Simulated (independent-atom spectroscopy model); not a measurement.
# DyS: X-ray fluorescence

Material: DyS, density 7.754 g/cm³ (from a DFT-relaxed cell). Calculated with the Sherman equation for a thick sample under monochromatic light: primary fluorescence only, ideal detector. Only a fixed set of main lines is modelled (Kα, Kβ; from Sc Lℓ, Lη, Lα, Lβ1-4,6,15, Lγ1-3; from Gd Mα and Mβ, which are rough), and Siegbahn partners within 80 eV are merged at their weighted mean. Lines under 1 keV or 0.3 % are left out.

Conditions: 40 keV photons, incidence 45°, take-off 45° from the surface.

```
energy (keV)  assignment  relative intensity  depth (μm)
       1.291    Dy Mα1,2                0.92        0.61
       5.743       Dy Lℓ                 3.1         3.2
       6.491    Dy Lα1,2               100.0         4.4
       6.534       Dy Lη                 1.8         4.5
       7.204      Dy Lβ4                30.1         5.7
       7.248      Dy Lβ1                87.3         5.8
       7.370      Dy Lβ3                44.4         6.0
       7.374      Dy Lβ6                 1.4         6.0
       7.636   Dy Lβ2,15                25.3         6.6
       8.426      Dy Lγ1                 9.4         3.6
       8.737    Dy Lγ2,3                 9.0         2.9
```

The depth is the 1/e sampling depth of each line in this geometry.

No peak is listed for S: its lines are not excited, lie outside the range or fall under the cut.
